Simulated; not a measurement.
Input and command of a calculation (plane waves; scalar-relativistic PAW potentials unless the input names others):

```yaml
crystal:
  lattice:
    - [0.0, 3.6563672223, 3.6563672223]
    - [3.6563672223, 0.0, 3.6563672223]
    - [3.6563672223, 3.6563672223, 0.0]
  atoms:
    - { symbol: "Y", position: [0.0, 0.0, 0.0] }
    - { symbol: "Y", position: [0.25, 0.25, 0.25] }
    - { symbol: Rh, position: [0.625, 0.625, 0.625] }
    - { symbol: Rh, position: [0.125, 0.625, 0.625] }
    - { symbol: Rh, position: [0.625, 0.625, 0.125] }
    - { symbol: Rh, position: [0.625, 0.125, 0.625] }
basis:
  ecutwfc: 420
  xc_grid: 1
kpoints:
  mp_grid: { grid: [8, 8, 8] }
hamiltonian:
  xc: pbe
scf:
  occupations: { method: gaussian, width: 0.1 }
  n_extra_bands: 16
  initial_density: { chi_scale: 0.0 }
output:
  forces: true
  eigenvalues: true
  stress: true
```

```bash
dft run input.yaml --threads 1 --pin off --max-ram 2560MiB --backend cpu --events-out ev --progress --plain --runs-dir out
```

Abridged log:
```
scf.n_extra_bands = 16 over 45 filled bands (N_el = 90.0): the run solves 61 bands
Pseudopotentials: kind: paw
Pseudopotential: Y, paw, valence charge 11, recommended cutoff 420 eV (normal)
Pseudopotential: Rh, paw, valence charge 17, recommended cutoff 420 eV (normal)
Functional definition: PBE
Crystal: 6 atoms, lattice volume = 97.764 Å³
Basis set: ecut = 420 eV, 1917 PW (Γ)
Bands: 61, of which v1, the nominal top of the filled ones, is band 45 counted from 1 (44 counted from 0)
Symmetry: 48 space group operations
Space group: Fd-3m (ITA 227), of the structure as read, at distance tolerance 4.6e-5 Å
k-points: 29 of 512
Initial density: superposition of atomic densities (chi_scale 0, normalization cell)
Initial wavefunctions: pseudopotential atomic-orbital guess
Functional: x = pbe(κ = 0.804, μ = 0.21951497), c = pbe(β = 0.06672455)
SCF iter   1: F=—  HF=-33315.189823 eV  |F-HF|=—  |Δ(HF+E_count)|=         —  Δρ=1.11e-1  dr2=1.43e1  ethr=3.10e-3  ⟨swp⟩=4.4  Hψ=5567  notcnv=0  defer=23
SCF iter   2: F=—  HF=-33313.256285 eV  |F-HF|=—  |Δ(HF+E_count)|=    1.93e0  Δρ=5.01e-2  dr2=2.77e0  ethr=3.10e-3  ⟨swp⟩=2.0  Hψ=2847  notcnv=0  defer=208
SCF iter   3: F=—  HF=-33312.809311 eV  |F-HF|=—  |Δ(HF+E_count)|=   4.47e-1  Δρ=8.18e-3  dr2=2.94e-2  ethr=3.08e-3  ⟨swp⟩=2.0  Hψ=2378  notcnv=0  defer=208
SCF iter   4: F=—  HF=-33312.816514 eV  |F-HF|=—  |Δ(HF+E_count)|=   7.20e-3  Δρ=1.25e-3  dr2=2.23e-3  ethr=3.26e-5  ⟨swp⟩=2.3  Hψ=2907  notcnv=0  defer=207
SCF iter   5: F=—  HF=-33312.816545 eV  |F-HF|=—  |Δ(HF+E_count)|=   3.16e-5  Δρ=4.98e-4  dr2=4.70e-4  ethr=2.47e-6  ⟨swp⟩=2.2  Hψ=2862  notcnv=0  defer=207
SCF iter   6: F=—  HF=-33312.816516 eV  |F-HF|=—  |Δ(HF+E_count)|=   2.90e-5  Δρ=8.48e-5  dr2=1.88e-5  ethr=5.22e-7  ⟨swp⟩=2.4  Hψ=2080  notcnv=0  defer=207
SCF iter   7: F=—  HF=-33312.816516 eV  |F-HF|=—  |Δ(HF+E_count)|=   1.94e-7  Δρ=3.44e-5  dr2=2.15e-6  ethr=2.09e-8  ⟨swp⟩=2.2  Hψ=2387  notcnv=0  defer=207
SCF iter   8: F=-33312.816516 eV  HF=-33312.816516 eV  |F-HF|=2.00e-8  |Δ(HF+E_count)|=   1.88e-7  Δρ=7.40e-6  dr2=4.55e-8  ethr=1.11e-10  ⟨swp⟩=9.3  Hψ=7948  notcnv=0
SCF 1 converged in 8 iterations: F = -33312.816516 eV  dr2 = 4.55e-8
SCF converged after 8 iterations
Free energy (F): -33312.816516 eV
Harris-Foulkes:  -33312.816516 eV  (|F-HF|=2.00e-8)
Internal energy: -33312.807308 eV  (E = F + TS)
E sigma→0 (E₀):  -33312.811912 eV
Entropy (-TS):   -0.009208 eV (-1.535 meV/atom)
Fermi energy:    19.234464 eV
--- Forces (eV/Å), atoms counted from 1 ---
  atom   1  Y      0.00000000     0.00000000     0.00000000
  atom   2  Y      0.00000000     0.00000000     0.00000000
  atom   3  Rh     0.00000000     0.00000000     0.00000000
  atom   4  Rh     0.00000000     0.00000000     0.00000000
  atom   5  Rh     0.00000000     0.00000000     0.00000000
  atom   6  Rh     0.00000000     0.00000000     0.00000000
--- Stress (GPa, compression-positive) ---
       18.013586       0.000000       0.000000
        0.000000      18.013586       0.000000
        0.000000       0.000000      18.013586
  P = ⅓ Tr σ = 18.0136 GPa (180.136 kbar)
```

Apart from outputs, the input differs from a reference run on usual settings in scf.n_extra_bands: not typed → 16; scf.initial_density.chi_scale: not typed → 0.0; basis.xc_grid: not typed → 1. The reference, at the same geometry (not necessarily relaxed), gave pressure 18.01 GPa, largest force 0.000 eV/Å, no gap on the mesh. This run converged in 8 SCF iterations (reference: 6) with an energy at zero smearing within 0.01 meV/atom of the reference's, pressure 18.01 GPa, largest force 0.000 eV/Å, no gap on the mesh.

The run took 8.2 s on 1 thread of Arm Neoverse V2, on a shared host, peak memory 0.41 GiB.